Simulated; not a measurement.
Pa:

```
Pa
1.0
    -1.96250    1.96250    1.61900
     1.96250   -1.96250    1.61900
     1.96250    1.96250   -1.61900
Pa
1
Direct
  0.00000 0.00000 0.00000
```

Base run:

- Program: an electronic-structure code
- Functional: PBEsol
- Potentials or basis: all-electron LAPW, non-relativistic
- Cutoff: 205 eV
- Density cutoff: 821 eV
- Basis error allowed: 0.001 eV/atom
- k mesh: 11 × 11 × 11
- Occupations: fermi-dirac, width 0.05 eV
- Spin: no spin polarisation

Its results: pressure -23.8 GPa.

**Question.** The run is repeated on the same cell with these changes: potentials or basis from all-electron LAPW, non-relativistic to all-electron LAPW, scalar-relativistic; k mesh from 11 × 11 × 11 to 8 × 8 × 8. What comes out?

**Answer.** Pressure -6.2 GPa.

Caveats: an open f shell can end in a state above the lowest; relativity is left out, which matters for the heavier elements (some runs); the k mesh is thin for a metal, which can move the energy by tens of meV per atom (some runs).

Not every run made on this cell is shown here.

Time and hardware: of two timed runs behind this (PBEsol band structure), the shorter took 6.5 s of wall time and the longer 13 s, on 2 threads of AMD EPYC 7R43 (Zen 3) or Intel Xeon Platinum 8375C (Ice Lake). The hosts were shared, and the program was a development build.
